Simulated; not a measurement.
**FeS: magnetic order and moments**

The task here is to estimate one member of a computed series from the others.

Computed with an electronic-structure code (DFT PBE, scalar-relativistic, plane waves, PAW, unless a step's input says otherwise).

1 further run of the same task is left out (it didn't finish).

## The structure to begin with

Symmetry: P4/nmm, No. 129, tetragonal system. The conventional cell has a = 3.674 Å, b = 3.674 Å, c = 5.033 Å, α = 90.00°, β = 90.00°, γ = 90.00°. Fe (site symmetry -4m2) is surrounded by 4 S at 2.26 Å. Around S (site symmetry 4mm) lie 4 Fe at 2.26 Å.

As a file:

```xyz
4
Lattice="3.6735 0.0000 0.0000 0.0000 3.6735 0.0000 0.0000 0.0000 5.0328" Properties=species:S:1:pos:R:3 pbc="T T T"
Fe    0.0000    0.0000    0.0000
Fe    1.8368    1.8368    0.0000
S     0.0000    1.8368    1.3095
S     1.8368    0.0000    3.7233
```

The structure comes from the Crystallography Open Database; it is used as listed.

The first run:

Contents of input.yaml:

```yaml
crystal:
  lattice:
    - [3.6735, 0.0, 0.0]
    - [0.0, 3.6735, 0.0]
    - [0.0, 0.0, 5.0328]
  atoms:
    - { symbol: Fe, position: [0.0, 0.0, 0.0], spin: 4.0 }
    - { symbol: Fe, position: [0.5, 0.5, 0.0], spin: 4.0 }
    - { symbol: S, position: [0.0, 0.5, 0.2602] }
    - { symbol: S, position: [0.5, 0.0, 0.7398] }
basis:
  ecutwfc: 420
kpoints:
  mp_grid: { grid: [6, 6, 4] }
hamiltonian:
  xc: pbe
scf:
  occupations: { method: gaussian, width: 0.1 }
output:
  forces: true
  stress: true
  eigenvalues: true
  populations: true
magnetization:
  spin_polarized: true
```

Steps of the session up to this table: Probe: one point at the start; The base run, for reference; Start: no spin polarisation; Start: ferromagnetic; Magnetic start: large parallel starting moments; Magnetic start: antiferromagnetic in the cell, signs +-; Magnetic start: antiferromagnetic, doubled cell, propagation vector (0, 0, 1/2); Start: antiferromagnetic, doubled cell, propagation vector (0, 1/2, 0); Magnetic start: ferromagnetic, doubled cell; Start: antiferromagnetic, doubled cell, propagation vector (0, 1/2, 1/2); Magnetic start: small parallel starting moments.

One of the session's tables, all rows but one given; the rest of the session is left out.

It belongs to the step «Which state is lowest». 

```
                                                            start  energy above the lowest (meV/atom)  pressure (GPa)
                          antiferromagnetic in the cell, signs +-                                0.00            -5.2
antiferromagnetic, doubled cell, propagation vector (0, 1/2, 1/2)                                23.7            -9.8
  antiferromagnetic, doubled cell, propagation vector (0, 1/2, 0)                                   ?               ?
                                                          no spin                                24.4           -10.8
                                                    ferromagnetic                                24.4           -10.8
                                  large parallel starting moments                                24.4           -10.8
  antiferromagnetic, doubled cell, propagation vector (0, 0, 1/2)                                24.4           -10.8
                                  small parallel starting moments                                24.4           -10.8
```

Estimate the missing values for antiferromagnetic, doubled cell, propagation vector (0, 1/2, 0).

The run gave: energy above the lowest (meV/atom): 23.8; pressure (GPa): -9.9. In the column «energy above the lowest (meV/atom)» it lies between antiferromagnetic, doubled cell, propagation vector (0, 1/2, 1/2) (23.7) and no spin (24.4).

Caveats from the session: Where the doubled cell's mesh is not equivalent to the base mesh, its energy counts from a parallel run in the same cell. Warnings in the runs' records: seeded moment not kept.

Run times: 11 of the runs behind this (PBE single point; inputs of 4 to 8 atoms) took 6.4 s to 4.9 min of wall time each (median 44 s), on 2 threads (processor not recorded). The program was a development build.
